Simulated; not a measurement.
# TiRu: energy and pressure over a range of volumes

How stiff is TiRu, and at what volume does the pressure vanish? The cell is scaled evenly, atoms carried along, and solved with LAPW, PAW and all-electron datasets made for the crystal.

Program: an electronic-structure code. Level of theory: DFT PBE, scalar-relativistic. These are calculated values, not measurements.

## 1. The system as given

It takes space group Pm-3m (No. 221, cubic). Conventional cell: a = 3.067 Å, b = 3.067 Å, c = 3.067 Å, α = 90.00°, β = 90.00°, γ = 90.00°. Ti (site symmetry m-3m) has 8 Ru at 2.66 Å as nearest neighbours. Ru (site symmetry m-3m) is surrounded by 8 Ti at 2.66 Å.

As a file:

```cif
data_structure
_symmetry_space_group_name_H-M 'P 1'
_symmetry_Int_Tables_number 1
_cell_length_a 3.0670
_cell_length_b 3.0670
_cell_length_c 3.0670
_cell_angle_alpha 90.000
_cell_angle_beta 90.000
_cell_angle_gamma 90.000
_cell_volume 28.85
loop_
_atom_site_label
_atom_site_type_symbol
_atom_site_fract_x
_atom_site_fract_y
_atom_site_fract_z
_atom_site_occupancy
Ti1 Ti 0.50000 0.50000 0.50000 1
Ru1 Ru 0.00000 0.00000 0.00000 1
```

The cell is a deposited one (Crystallography Open Database entry 1527977); the temperature and pressure of the measurement aren't taken into account, and nothing was relaxed.

Atoms are numbered in the order of the input: Ti1, Ru2.

## 2. Volume × 0.96, LAPW

The input, input.yaml:

```yaml
crystal:
  lattice:
    - [3.0255489728, 0.0, 0.0]
    - [0.0, 3.0255489728, 0.0]
    - [0.0, 0.0, 3.0255489728]
  atoms:
    - { symbol: Ti, position: [0.5, 0.5, 0.5] }
    - { symbol: Ru, position: [0.0, 0.0, 0.0] }
kpoints:
  mp_grid: { grid: [13, 13, 13] }
scf:
  occupations: { method: fermi_dirac, width: 0.08 }
hamiltonian:
  xc: pbe
  pseudopotentials: { kind: all_electron, lapw: { basis_error: 0.0005 } }
output:
  forces: true
  stress: true
  eigenvalues: true
```

Standard output, cut to the lines that bear on the results:

```text
LAPW: plane waves up to 8.858 Å⁻¹, error target 5.0e-4 eV per atom; small_component_spin mean_spin; Ti in spheres of 1.290 Å, 12 of its electrons in bands, Dirac shells []; Ru in spheres of 1.330 Å, 32 of its electrons in bands, Dirac shells []
[...]
Pseudopotentials: kind: all_electron
Pseudopotential: Ti, LAPW, valence charge 12, Koelling and Harmon's equation, gaussian nucleus
Pseudopotential: Ru, LAPW, valence charge 32, Koelling and Harmon's equation, gaussian nucleus
Functional definition: PBE
[...]
Crystal: 2 atoms, lattice volume = 27.696 Å³
Basis set: ecut = 298.9193444640512 eV, 341 PW (Γ), exchange–correlation at level 2
Bands: 27, of which v1, the nominal top of the filled ones, is band 22 counted from 1 (21 counted from 0)
Symmetry: 48 space group operations
Space group: Pm-3m (ITA 221), of the structure as read, at distance tolerance 3.0e-5 Å
k-points: 84 of 2197
[...]
SCF iter   1: F=—  HF=-146531.133191 eV  |F-HF|=—  |Δ(HF+E_count)|=         —  Δρ=6.79e-2  dr2=1.48e0  ethr=3.37e-3  ⟨swp⟩=2.0  Hψ=14882  notcnv=0
[...]
the basis was enlarged: its passes take 1.3 MiB over the memory plan, 1 of 1 planned eigensolver slots
[...]
SCF iter  11: F=-146529.961532 eV  HF=-146529.961532 eV  |F-HF|=2.68e-8  |Δ(HF+E_count)|=   1.16e-9  Δρ=6.49e-6  dr2=2.09e-8  ethr=3.91e-10  ⟨swp⟩=2.0  Hψ=6846  notcnv=0
[...]
SCF converged after 11 iterations
Free energy (F): -146529.961532 eV
[...]
E sigma→0 (E₀):  -146529.955457 eV
Entropy (-TS):   -0.012150 eV (-6.075 meV/atom)
Fermi energy:    21.682939 eV
[...]
--- Forces (eV/Å), atoms counted from 1 ---
  atom   1  Ti    -0.00000000     0.00000000     0.00000000
  atom   2  Ru    -0.00000000    -0.00000000    -0.00000000
[...]
--- Stress (GPa, compression-positive) ---
       13.104797       0.000000       0.000000
        0.000000      13.104797       0.000000
        0.000000       0.000000      13.104797
  P = ⅓ Tr σ = 13.1048 GPa (131.048 kbar)
--- Band table (eV; the first three rows and the last of 84) ---
[...]
```

It took 10 s on 1 thread, shared host.

This run gives: pressure 13.10 GPa; no gap.

## 3. Volume × 0.96, PAW

input.yaml, as its differences from that of step 2:

```diff
@@ -14,3 +14,3 @@
   xc: pbe
-  pseudopotentials: { kind: all_electron, lapw: { basis_error: 0.0005 } }
+  pseudopotentials: { kind: paw }
 output:
@@ -19 +19,2 @@
   eigenvalues: true
+  efg: { contact_densities: true }
```

Standard output, cut to the lines that bear on the results:

```text
Ru: output.efg is read without spin–orbit coupling, which moves field gradients at and beside such atoms by some per cent and up to a factor of two; PAW files take it under magnetization.noncollinear and magnetization.spin_orbit
[...]
Pseudopotentials: kind: paw
Pseudopotential: Ti, paw, valence charge 12, recommended cutoff 420 eV (normal)
Pseudopotential: Ru, paw, valence charge 16, recommended cutoff 420 eV (normal)
[... 1 set-up line as earlier in the session ...]
[...]
Crystal: 2 atoms, lattice volume = 27.696 Å³
Basis set: ecut = 420 eV, 515 PW (Γ), exchange–correlation on 48×48×48 points (8 copies of the dense FFT grid, shifted against one another)
Bands: 18, of which v1, the nominal top of the filled ones, is band 14 counted from 1 (13 counted from 0)
[... 2 set-up lines as earlier in the session ...]
k-points: 84 of 2197
[...]
  atom   1  Ti     0.00000000    -0.00000000     0.00000000
  atom   2  Ru    -0.00000000     0.00000000    -0.00000000
[...]
--- Stress (GPa, compression-positive) ---
       13.168818       0.000000       0.000000
        0.000000      13.168818       0.000000
        0.000000       0.000000      13.168818
  P = ⅓ Tr σ = 13.1688 GPa (131.688 kbar)
--- PAW observables at the nuclei: V_zz in 10²¹ V/m², potentials from the cell's mean, atoms counted from 1 ---
  atom   1  Ti V_zz =    +0.000000   η = 0.0000   by run symmetry: forbidden
            electrostatic potential = -2539.072906 V   contact ρ = 56793.382523 e/Å³
  atom   2  Ru V_zz =    +0.000000   η = 0.0000   by run symmetry: forbidden
            electrostatic potential = -6801.626169 V   contact ρ = 719500.669653 e/Å³
--- Band table (eV; the first three rows and the last of 84) ---
  k-point 0: bands = ["-52.4687", "-36.7804", "-22.4227", "-22.4227", "-22.4227", "-12.9105", "-12.9105", "-12.9105", "12.9058", "15.0231", "15.0231", "18.6805", "18.6805", "18.6805", "21.8508", "21.8508", "23.6774", "23.6774"]
[...]
```

Wall time 1.9 s (1 thread, shared host).

Result: pressure 13.17 GPa; no gap.

## 4. Volume × 0.96, crystal datasets

input.yaml, as its differences from that of step 3:

```diff
@@ -14,3 +14,3 @@
   xc: pbe
-  pseudopotentials: { kind: paw }
+  pseudopotentials: { kind: all_electron, datasets: crystal }
 output:
```

Standard output, cut to the lines that bear on the results:

```text
[...]
band count auto-derived: 13 (N_el = 12.0; filled up to band 6; 10 by the electrons, moments and atoms)
Ru: output.efg is read without spin–orbit coupling, which moves field gradients at and beside such atoms by some per cent and up to a factor of two; PAW files take it under magnetization.noncollinear and magnetization.spin_orbit
[...]
[... 1 set-up line as earlier in the session ...]
Pseudopotential: Ti, paw, valence charge 12, recommended cutoff 320 eV (normal), Koelling and Harmon's equation, gaussian nucleus
Pseudopotential: Ru, paw, valence charge 16, recommended cutoff 320 eV (normal), Koelling and Harmon's equation, gaussian nucleus
[... 1 set-up line as earlier in the session ...]
[...]
Crystal: 2 atoms, lattice volume = 27.696 Å³
Basis set: ecut = 320 eV, 365 PW (Γ), exchange–correlation on 36×36×36 points (8 copies of the dense FFT grid, shifted against one another)
[...]
  atom   1  Ti     0.00000000    -0.00000000     0.00000000
  atom   2  Ru    -0.00000000    -0.00000000     0.00000000
[...]
--- Stress (GPa, compression-positive) ---
       13.107088       0.000000       0.000000
        0.000000      13.107088       0.000000
        0.000000       0.000000      13.107088
  P = ⅓ Tr σ = 13.1071 GPa (131.071 kbar)
  It holds what live shells' own plane waves past their cutoff add
--- PAW observables at the nuclei: V_zz in 10²¹ V/m², potentials from the cell's mean, atoms counted from 1 ---
  atom   1  Ti V_zz =    +0.000000   η = 0.0000   by run symmetry: forbidden
            electrostatic potential = -2538.908597 V   contact ρ = 56840.806414 e/Å³
  atom   2  Ru V_zz =    +0.000000   η = 0.0000   by run symmetry: forbidden
            electrostatic potential = -6801.769764 V   contact ρ = 719535.897979 e/Å³
--- Band table (eV; the first three rows and the last of 84) ---
  k-point 0: bands = ["14.2642", "16.3824", "16.3824", "20.0412", "20.0412", "20.0412", "23.2115", "23.2115", "25.0368", "25.0368", "25.0368"]
[...]
```

Wall time 4.2 s (1 thread, shared host).

This run gives: pressure 13.11 GPa; no gap.

## 5. Volume × 0.98, LAPW

The input, input.yaml:

```yaml
crystal:
  lattice:
    - [3.0464154872, 0.0, 0.0]
    - [0.0, 3.0464154872, 0.0]
    - [0.0, 0.0, 3.0464154872]
  atoms:
    - { symbol: Ti, position: [0.5, 0.5, 0.5] }
    - { symbol: Ru, position: [0.0, 0.0, 0.0] }
kpoints:
  mp_grid: { grid: [13, 13, 13] }
scf:
  occupations: { method: fermi_dirac, width: 0.08 }
hamiltonian:
  xc: pbe
  pseudopotentials: { kind: all_electron, lapw: { basis_error: 0.0005 } }
output:
  forces: true
  stress: true
  eigenvalues: true
```

Standard output, cut to the lines that bear on the results:

```text
LAPW: plane waves up to 8.794 Å⁻¹, error target 5.0e-4 eV per atom; small_component_spin mean_spin; Ti in spheres of 1.299 Å, 12 of its electrons in bands, Dirac shells []; Ru in spheres of 1.339 Å, 32 of its electrons in bands, Dirac shells []
[...]
[... 4 set-up lines as earlier in the session ...]
[...]
Crystal: 2 atoms, lattice volume = 28.273 Å³
Basis set: ecut = 294.63520414649514 eV, 341 PW (Γ), exchange–correlation at level 2
Bands: 27, of which v1, the nominal top of the filled ones, is band 22 counted from 1 (21 counted from 0)
[... 2 set-up lines as earlier in the session ...]
k-points: 84 of 2197
[...]
SCF iter   1: F=—  HF=-146531.176858 eV  |F-HF|=—  |Δ(HF+E_count)|=         —  Δρ=6.64e-2  dr2=1.45e0  ethr=3.29e-3  ⟨swp⟩=2.0  Hψ=14881  notcnv=0
[...]
the basis was enlarged: its passes take 1.3 MiB over the memory plan, 1 of 1 planned eigensolver slots
[...]
SCF iter  11: F=-146529.998995 eV  HF=-146529.998995 eV  |F-HF|=7.63e-9  |Δ(HF+E_count)|=   5.79e-8  Δρ=3.49e-6  dr2=2.87e-9  ethr=4.66e-10  ⟨swp⟩=2.0  Hψ=6848  notcnv=0
[...]
SCF converged after 11 iterations
Free energy (F): -146529.998995 eV
[...]
E sigma→0 (E₀):  -146529.992804 eV
Entropy (-TS):   -0.012383 eV (-6.191 meV/atom)
Fermi energy:    21.167852 eV
[...]
--- Forces (eV/Å), atoms counted from 1 ---
  atom   1  Ti    -0.00000000     0.00000000    -0.00000000
  atom   2  Ru    -0.00000000    -0.00000000     0.00000000
[...]
--- Stress (GPa, compression-positive) ---
        7.794485       0.000000       0.000000
        0.000000       7.794485       0.000000
        0.000000       0.000000       7.794485
  P = ⅓ Tr σ = 7.7945 GPa (77.945 kbar)
--- Band table (eV; the first three rows and the last of 84) ---
[...]
```

Run time: 9 s. Hardware: 1 thread, shared host.

Read from it: pressure 7.79 GPa; no gap.

## 6. Volume × 0.98, PAW

input.yaml, as its differences from that of step 5:

```diff
@@ -14,3 +14,3 @@
   xc: pbe
-  pseudopotentials: { kind: all_electron, lapw: { basis_error: 0.0005 } }
+  pseudopotentials: { kind: paw }
 output:
@@ -19 +19,2 @@
   eigenvalues: true
+  efg: { contact_densities: true }
```

Standard output, cut to the lines that bear on the results:

```text
Ru: output.efg is read without spin–orbit coupling, which moves field gradients at and beside such atoms by some per cent and up to a factor of two; PAW files take it under magnetization.noncollinear and magnetization.spin_orbit
[...]
[... 4 set-up lines as earlier in the session ...]
[...]
Crystal: 2 atoms, lattice volume = 28.273 Å³
Basis set: ecut = 420 eV, 515 PW (Γ), exchange–correlation on 48×48×48 points (8 copies of the dense FFT grid, shifted against one another)
Bands: 18, of which v1, the nominal top of the filled ones, is band 14 counted from 1 (13 counted from 0)
[... 2 set-up lines as earlier in the session ...]
k-points: 84 of 2197
[...]
  atom   1  Ti     0.00000000    -0.00000000    -0.00000000
  atom   2  Ru    -0.00000000    -0.00000000    -0.00000000
[...]
--- Stress (GPa, compression-positive) ---
        7.852719       0.000000       0.000000
        0.000000       7.852719       0.000000
        0.000000       0.000000       7.852719
  P = ⅓ Tr σ = 7.8527 GPa (78.527 kbar)
--- PAW observables at the nuclei: V_zz in 10²¹ V/m², potentials from the cell's mean, atoms counted from 1 ---
  atom   1  Ti V_zz =    -0.000000   η = 0.0000   by run symmetry: forbidden
            electrostatic potential = -2538.470252 V   contact ρ = 56793.079641 e/Å³
  atom   2  Ru V_zz =    +0.000000   η = 0.0000   by run symmetry: forbidden
            electrostatic potential = -6801.098554 V   contact ρ = 719498.977784 e/Å³
--- Band table (eV; the first three rows and the last of 84) ---
  k-point 0: bands = ["-52.9264", "-37.3061", "-22.8792", "-22.8792", "-22.8792", "-13.4390", "-13.4390", "-13.4390", "12.4942", "14.6887", "14.6887", "18.2371", "18.2371", "18.2371", "21.3301", "21.3301", "23.0981", "23.0981"]
[...]
```

It took 1.8 s on 1 thread, shared host.

Read from it: pressure 7.85 GPa; no gap.

[end of part 1 of 2]
